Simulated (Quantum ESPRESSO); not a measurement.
NiTe2 (Melonite), 3 atoms in the cell. It takes space group P-3m1 (No. 164, trigonal). Conventional cell: a = 3.861 Å, b = 3.861 Å, c = 5.297 Å, α = 90.00°, β = 90.00°, γ = 120.00°. Te (site symmetry 3m) has 3 Ni at 2.59 Å as nearest neighbours. Around Ni (site symmetry -3m) lie 6 Te at 2.59 Å. 

```yaml
Program: Quantum ESPRESSO 7.5
Task: band structure
Functional: r2SCAN
Potentials_or_basis: SG15 PBE 1.2
Cutoff: 952 eV
Density_cutoff: 3810 eV
k_mesh: 4 × 4 × 3
Occupations: fermi-dirac, width 0.05 eV
Spin: collinear spin, ferromagnetic start
Starting_moments: "[0.0, 0.0, 1.0] μB"
Symmetry: off
Mixing_beta: 0.3
Most_SCF_iterations: 120
SCF_threshold: 1e-08 Ry
```

Potentials or basis: SG15 PBE 1.2.

Launch:

```console
$ OMP_NUM_THREADS=1 mpirun -n 2 pw.x -nk 2 -in pw.in > pw.out
$ OMP_NUM_THREADS=1 mpirun -n 2 pw.x -nk 2 -in bands.in > bands.out
```

Hardware: 2 MPI ranks on Intel(R) Xeon(R) Processor @ 2.70GHz, with other jobs on the host.

**Question.** How long does it take, and how much memory?

**Answer.** It took 14 min on 2 MPI ranks on Intel(R) Xeon(R) Processor @ 2.70GHz, with other jobs on the host, peak memory 0.46 GiB a rank. Counts: scf iterations 24, k pools 2, bands 37, k points 26, g dense 36443.
